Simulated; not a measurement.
**Turning moments in MnAu2**

MnAu2 is taken in the coordinates of a database entry, unrelaxed (space group I4/mmm, primitive cell doubled), 6 atoms in the cell. Forces or pressure are large there, so the entry is far from the computed equilibrium and may be faulty or of a sample under other conditions. Source: COD entry 2310083; it may be a high-temperature, high-pressure or metastable form.

```yaml
crystal:
  lattice:
    - [-1.68150, 1.68150, 4.29600]
    - [1.68150, -1.68150, 4.29600]
    - [3.36300, 3.36300, -8.59200]
  atoms:
    - { symbol: Mn, position: [0.00000, 0.00000, 0.00000] }
    - { symbol: Mn, position: [0.00000, 0.00000, 0.50000] }
    - { symbol: Au, position: [0.35000, 0.35000, 0.00000] }
    - { symbol: Au, position: [0.35000, 0.35000, 0.50000] }
    - { symbol: Au, position: [0.65000, 0.65000, 0.00000] }
    - { symbol: Au, position: [0.65000, 0.65000, 0.50000] }
```

Numbers behind element symbols give the atom's place in this list.

All numbers below come from DFT, PBE, PAW, plane waves, scalar-relativistic.

```
Plane-wave cutoff : 420 eV
k-point mesh      : 4×4×3 (Γ-centred)
Occupations       : Gaussian smearing, 0.1 eV
Valence electrons : 106
```

Site moments are integrals over atomic spheres and don't add up to the total.

The mesh has less symmetry than the lattice, which lowers the symmetry of the run.

Spins are non-collinear (multicollinear form of the functional); moments are vectors (x, y, z) in μB. Without spin–orbit coupling a common rotation of all moments costs nothing, so only their relative directions matter.

A converged state need not be the lowest one of the cell; “lowest” counts the 8 runs made.

Command:
```sh
dft run input.yaml --threads 4 --pin off --max-ram 9216MiB --backend cpu --events-out ev --progress --plain --runs-dir out
```

Machine: 4 threads of Arm Neoverse V2, with other jobs on the host.

A converged run took 17 to 53 s.

Q: Start Mn1 (0.00, 0.00, 4.50), Mn2 (0.00, 0.00, -4.50); opposed moments +- along z. What happens?

A: It converges in 14 iterations: sizes Mn1 3.79, Mn2 3.79 μB (collinear, opposed), net moment 0.00 μB, no gap; 73.2 meV/atom above the lowest of 8 converged runs.

Q: Start Mn1 (-3.40, -2.15, -2.02), Mn2 (-3.58, -2.30, -1.45); moments in random directions, preconditioner LDOS. What happens?

A: It converges in 16 iterations: sizes Mn1 3.78, Mn2 3.78, Au3 0.08, Au4 0.08, Au5 0.08, Au6 0.08 μB (all parallel), net moment 7.90 μB, no gap; none of the 8 converged runs lies measurably lower.
